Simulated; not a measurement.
Si3N4 with phosphorus replacing Si — gradients around a point defect

Defect: phosphorus replacing Si, cell charge +1, 42 atoms; a supercell of Si3N4 (space group P6_3/m) built from an entry of the Crystallography Open Database (COD; perhaps a calculated or model structure), with all atoms left at the host's positions.

```yaml
crystal:
  lattice:
    - [7.60440, 0.00000, 0.00000]
    - [-3.80220, 6.58560, 0.00000]
    - [0.00000, 0.00000, 8.71890]
  atoms:
    - { symbol: P, position: [0.76848, 0.17456, 0.08333] }
    - { symbol: Si, position: [0.76848, 0.17456, 0.41667] }
    - { symbol: Si, position: [0.76848, 0.17456, 0.75000] }
    - { symbol: Si, position: [0.59392, 0.76848, 0.25000] }
    - { symbol: Si, position: [0.59392, 0.76848, 0.58333] }
    - { symbol: Si, position: [0.59392, 0.76848, 0.91667] }
    - { symbol: Si, position: [0.82544, 0.59392, 0.08333] }
    - { symbol: Si, position: [0.82544, 0.59392, 0.41667] }
    - { symbol: Si, position: [0.82544, 0.59392, 0.75000] }
    - { symbol: Si, position: [0.23152, 0.82544, 0.25000] }
    - { symbol: Si, position: [0.23152, 0.82544, 0.58333] }
    - { symbol: Si, position: [0.23152, 0.82544, 0.91667] }
    - { symbol: Si, position: [0.40608, 0.23152, 0.08333] }
    - { symbol: Si, position: [0.40608, 0.23152, 0.41667] }
    - { symbol: Si, position: [0.40608, 0.23152, 0.75000] }
    - { symbol: Si, position: [0.17456, 0.40608, 0.25000] }
    - { symbol: Si, position: [0.17456, 0.40608, 0.58333] }
    - { symbol: Si, position: [0.17456, 0.40608, 0.91667] }
    - { symbol: N, position: [0.03050, 0.33024, 0.08333] }
    - { symbol: N, position: [0.03050, 0.33024, 0.41667] }
    - { symbol: N, position: [0.03050, 0.33024, 0.75000] }
    - { symbol: N, position: [0.70026, 0.03050, 0.25000] }
    - { symbol: N, position: [0.70026, 0.03050, 0.58333] }
    - { symbol: N, position: [0.70026, 0.03050, 0.91667] }
    - { symbol: N, position: [0.66976, 0.70026, 0.08333] }
    - { symbol: N, position: [0.66976, 0.70026, 0.41667] }
    - { symbol: N, position: [0.66976, 0.70026, 0.75000] }
    - { symbol: N, position: [0.96950, 0.66976, 0.25000] }
    - { symbol: N, position: [0.96950, 0.66976, 0.58333] }
    - { symbol: N, position: [0.96950, 0.66976, 0.91667] }
    - { symbol: N, position: [0.29974, 0.96950, 0.08333] }
    - { symbol: N, position: [0.29974, 0.96950, 0.41667] }
    - { symbol: N, position: [0.29974, 0.96950, 0.75000] }
    - { symbol: N, position: [0.33024, 0.29974, 0.25000] }
    - { symbol: N, position: [0.33024, 0.29974, 0.58333] }
    - { symbol: N, position: [0.33024, 0.29974, 0.91667] }
    - { symbol: N, position: [0.66667, 0.33333, 0.08333] }
    - { symbol: N, position: [0.66667, 0.33333, 0.41667] }
    - { symbol: N, position: [0.66667, 0.33333, 0.75000] }
    - { symbol: N, position: [0.33333, 0.66667, 0.25000] }
    - { symbol: N, position: [0.33333, 0.66667, 0.58333] }
    - { symbol: N, position: [0.33333, 0.66667, 0.91667] }
```

Atoms are numbered from 1 in the order listed; like atoms form one site, named after its first atom.

The defect sits at fractional position (0.7685, 0.1746, 0.0833).

Level of theory: DFT, PBE, plane waves and PAW, scalar-relativistic, 420 eV cutoff, Γ-centred 3×3×2 k-points, Fermi–Dirac smearing 0.01 eV, cell charge +1.

V_zz is the principal component of the electric field gradient with the largest magnitude, η = (V_xx − V_yy)/V_zz and C_Q = eQV_zz/h.

Moments used: Q(14N) = 20.44 mb. A dash for C_Q marks nuclei without such a moment.

The last gradient column comes from a run on the pure host: its own cell of 14 atoms at the same lattice, PBE, 4×4×10 k-points, atoms as given. Small differences can come from the two k-meshes. Its pressure is 6 GPa.

(1) What gradients do the nuclei at and around the defect feel?

## Answers

(1) The run is not spin-polarised.

```json
{"site": "P", "atoms alike": "1", "distance (Å)": "0.00", "V_zz (10²¹ V/m²)": "1.12", "η": "0.78", "C_Q (MHz)": "–", "V_zz (η) in the pure host": "Si 0.97 (0.42)"}
{"site": "N37", "atoms alike": "1", "distance (Å)": "1.73", "V_zz (10²¹ V/m²)": "-6.64", "η": "0.93", "C_Q (MHz)": "-3.28", "V_zz (η) in the pure host": "-4.91 (0.00)"}
{"site": "N22", "atoms alike": "2", "distance (Å)": "1.74", "V_zz (10²¹ V/m²)": "-6.90", "η": "0.89", "C_Q (MHz)": "-3.41", "V_zz (η) in the pure host": "-4.94 (0.07)"}
{"site": "N19", "atoms alike": "1", "distance (Å)": "1.74", "V_zz (10²¹ V/m²)": "-6.63", "η": "0.81", "C_Q (MHz)": "-3.28", "V_zz (η) in the pure host": "-4.94 (0.07)"}
{"site": "Si2", "atoms alike": "2", "distance (Å)": "2.91", "V_zz (10²¹ V/m²)": "1.40", "η": "0.73", "C_Q (MHz)": "–", "V_zz (η) in the pure host": "0.97 (0.42)"}
{"site": "Si7", "atoms alike": "1", "distance (Å)": "3.00", "V_zz (10²¹ V/m²)": "-0.84", "η": "0.60", "C_Q (MHz)": "–", "V_zz (η) in the pure host": "0.97 (0.42)"}
{"site": "Si11", "atoms alike": "1", "distance (Å)": "5.65", "V_zz (10²¹ V/m²)": "0.96", "η": "0.47", "C_Q (MHz)": "–", "V_zz (η) in the pure host": "0.97 (0.42)"}
{"site": "N35", "atoms alike": "1", "distance (Å)": "5.84", "V_zz (10²¹ V/m²)": "-4.95", "η": "0.08", "C_Q (MHz)": "-2.45", "V_zz (η) in the pure host": "-4.94 (0.07)"}
```

The nearest sites are listed, then the nearest (where missing) and the farthest of each element: 8 of 28 sites, with |V_zz| up to 5.28 on the others.

Against the pure host, among the host's own atoms, the gradient tensor moves most on N22 at 1.74 Å, by 3.98 along its most changed direction (V_zz from -4.94 to -6.90); on N35, the farthest listed (5.84 Å), it moves by 0.09. On Si7 the largest value lies along another axis than in the host, so the two V_zz can't be compared directly.

The impurity has 4 N at 1.73–1.74 Å.

The defect repeats with the cell of 42 atoms, so it feels its images. Si11 and N35 lie about as near to a second image as to the first, so V_zz and η there (zeros too) aren't those beside a lone defect. A uniform background compensates the cell's charge. The cell keeps the host's lattice, and with the defect in it the PBE pressure is 5 GPa (in a charged cell this depends on the convention for the mean potential). The neighbours have not yet relaxed around the defect (largest force 2.9 eV/Å), and relaxing can change the values around it severalfold. Where η is near 1 the sign of V_zz means little.

Of two timed runs behind this (inputs of 14 to 42 atoms), the shorter needed 9.6 s of wall time and the longer 1.8 min, on 1 to 4 threads of Arm Neoverse N1 or Intel Xeon Platinum 8259CL (Skylake/Cascade Lake). Launch command of the longer: `dft run input.yaml --threads 1 --pin off --max-ram 3072MiB --backend cpu --events-out ev --progress --plain --runs-dir out`. The machines were shared with other jobs. The program was a development build.
